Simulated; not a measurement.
**Varying the input for GaNi**

The reference input for the program (plane-wave DFT with PAW):

```yaml
crystal:
  lattice:
    - [2.87758102, 0.0, 0.0]
    - [0.0, 2.87758102, 0.0]
    - [0.0, 0.0, 2.87758102]
  atoms:
    - { symbol: Ga, position: [0.0, 0.0, 0.0] }
    - { symbol: Ni, position: [0.5, 0.5, 0.5], spin: 2.0 }
basis:
  ecutwfc: 420
kpoints:
  mp_grid: { grid: [6, 6, 6] }
hamiltonian:
  xc: pbe
scf:
  occupations: { method: gaussian, width: 0.1 }
  lower_state_search: "off"
output:
  forces: true
  stress: true
  eigenvalues: true
  populations: true
magnetization:
  spin_polarized: true
```

Command:

```bash
dft run input.yaml --threads 1 --pin off --max-ram 1331MiB --backend cpu --events-out ev --progress --plain --runs-dir out
```

The run converges in 16 SCF iterations on 20 irreducible k-points: pressure 7.46 GPa, no gap, cell moment 0.00 μB. It warns that the starting moments were lost.

These settings were drawn at random to show what each does; none of the numbers is a converged property of the crystal. Each trial's input is given as a difference from the reference's; energies are extrapolated to zero smearing where there is one, and pressure is positive in compression. Charged cells sit in a uniform background, and their pressures hang on that convention.

Trial 1:

```diff
 crystal:
   atoms:
-    - { symbol: Ni, position: [0.5, 0.5, 0.5], spin: 2.0 }
+    - { symbol: Ni, position: [0.5, 0.5, 0.5] }
 basis:
+  ecutrho_ratio: 12
 scf:
-  lower_state_search: "off"
 output:
-  populations: true
-magnetization:
-  spin_polarized: true
```

The run converges in 6 SCF iterations on 20 irreducible k-points: the reference's energy to 0.01 meV per atom, pressure 7.46 GPa, no gap.

Trial 2:

```diff
 crystal:
   atoms:
-    - { symbol: Ni, position: [0.5, 0.5, 0.5], spin: 2.0 }
+    - { symbol: Ni, position: [0.5, 0.5, 0.5] }
 basis:
-  ecutwfc: 420
+  ecutwfc: 550
 hamiltonian:
-  xc: pbe
+  xc: rpbe
 scf:
-  occupations: { method: gaussian, width: 0.1 }
-  lower_state_search: "off"
+  occupations: { method: cold, width: 0.065 }
 output:
-  populations: true
-magnetization:
-  spin_polarized: true
```

The run converges in 5 SCF iterations on 20 irreducible k-points: pressure 11.92 GPa, no gap.

Trial 3:

```diff
 crystal:
   atoms:
-    - { symbol: Ni, position: [0.5, 0.5, 0.5], spin: 2.0 }
+    - { symbol: Ni, position: [0.5, 0.5, 0.5] }
 basis:
-  ecutwfc: 420
+  ecutwfc: 170
 hamiltonian:
+  dispersion: d3bjatm
 scf:
-  occupations: { method: gaussian, width: 0.1 }
-  lower_state_search: "off"
+  occupations: { method: fermi_dirac, width: 0.03 }
 output:
-  populations: true
+relax:
+  adjacent_minimum: "off"
+  f_tol: 0.02
+  max_steps: 5
-magnetization:
-  spin_polarized: true
```

The relaxation ends after 1 step and 8 SCF iterations, 0.00 meV per atom in free energy under its start, at 11.91 Å³/atom: pressure 72.63 GPa (unreliable at so low a cutoff), no gap. It warns that the cutoff lies under the recommended one, 420 eV for these potentials; that the SCF threshold is loose for the stress.

Trial 4:

```diff
 crystal:
   atoms:
-    - { symbol: Ni, position: [0.5, 0.5, 0.5], spin: 2.0 }
+    - { symbol: Ni, position: [0.5, 0.5, 0.5] }
 basis:
-  ecutwfc: 420
+  ecutwfc: 380
 scf:
-  occupations: { method: gaussian, width: 0.1 }
-  lower_state_search: "off"
+  occupations: { method: tetrahedron_uncorrected }
 output:
-  populations: true
```

The run converges in 12 SCF iterations on 20 irreducible k-points: energy 84.7 meV per atom above the reference, pressure 8.64 GPa, no gap, cell moment 0.00 μB. It warns that the printed bands weren't solved further after the SCF; that the cutoff lies under the recommended one, 420 eV for these potentials; that no starting moments were given; that the state wasn't tested for a lower one.

Trial 5:

```diff
 crystal:
   atoms:
-    - { symbol: Ni, position: [0.5, 0.5, 0.5], spin: 2.0 }
+    - { symbol: Ni, position: [0.5, 0.5, 0.5] }
+total_charge: 0.5
 scf:
-  lower_state_search: "off"
 output:
-  populations: true
-magnetization:
-  spin_polarized: true
```

The run converges in 9 SCF iterations on 20 irreducible k-points: pressure 22.24 GPa (with the neutralising background of the charged cell), no gap.

Trial 6 (volume scaled):

```diff
 crystal:
   lattice:
-    - [2.87758102, 0.0, 0.0]
-    - [0.0, 2.87758102, 0.0]
-    - [0.0, 0.0, 2.87758102]
+    - [3.0148115731, 0.0, 0.0]
+    - [0.0, 3.0148115731, 0.0]
+    - [0.0, 0.0, 3.0148115731]
   atoms:
-    - { symbol: Ni, position: [0.5, 0.5, 0.5], spin: 2.0 }
+    - { symbol: Ni, position: [0.5, 0.5, 0.5] }
+total_charge: -0.5
 basis:
-  ecutwfc: 420
+  ecutwfc: 350
 kpoints:
-  mp_grid: { grid: [6, 6, 6] }
+  mp_grid: { grid: [5, 2, 5] }
 scf:
-  lower_state_search: "off"
+  mixing: { algorithm: msr1, preconditioner: kerker }
+  max_iter: 78
 output:
-  populations: true
-magnetization:
-  spin_polarized: true
```

The run converges in 10 SCF iterations on 12 irreducible k-points: pressure -19.42 GPa (with the neutralising background of the charged cell), no gap. It warns that the cutoff lies under the recommended one, 420 eV for these potentials; that the mesh lowers the symmetry.

Trial 7:

```diff
 crystal:
   atoms:
-    - { symbol: Ni, position: [0.5, 0.5, 0.5], spin: 2.0 }
+    - { symbol: Ni, position: [0.5, 0.5, 0.5] }
 scf:
-  lower_state_search: "off"
+  mixing: { preconditioner: thomas_fermi }
+  initial_density: { chi_scale: 0, normalization: atom }
+  max_iter: 92
 output:
-  populations: true
-magnetization:
-  spin_polarized: true
```

The program refuses the input:

```text
Error: YAML parse error: error: line 17 column 29: unknown variant `thomas_fermi`, expected one of auto, none, kerker, kerker_dos, resta, local_kerker, ldos
```

Trial 8 (volume scaled):

```diff
 crystal:
   lattice:
-    - [2.87758102, 0.0, 0.0]
-    - [0.0, 2.87758102, 0.0]
-    - [0.0, 0.0, 2.87758102]
+    - [2.8148343567, 0.0, 0.0]
+    - [0.0, 2.8148343567, 0.0]
+    - [0.0, 0.0, 2.8148343567]
   atoms:
-    - { symbol: Ni, position: [0.5, 0.5, 0.5], spin: 2.0 }
+    - { symbol: Ni, position: [0.5, 0.5, 0.5] }
 basis:
-  ecutwfc: 420
+  ecutwfc: 360
 scf:
-  lower_state_search: "off"
+  convergence: { dr2_threshold: "1e-4 eV" }
 output:
-  populations: true
-magnetization:
-  spin_polarized: true
```

The run converges in 6 SCF iterations on 20 irreducible k-points: energy 74.3 meV per atom above the reference, pressure 22.12 GPa, no gap. It warns that the cutoff lies under the recommended one, 420 eV for these potentials; that the SCF threshold is loose for the forces; that the SCF threshold is loose for the stress.

Wall-clock times with 2 atoms in the input, where recorded: RPBE single point, 2.6 s; PBE+D3(BJ)+ATM relaxation, 2.6 s; PBE single point (6 runs), 1.9 to 6.2 s each. They ran on one thread (processor not recorded). This isn't a like-for-like benchmark. The program was a development build.
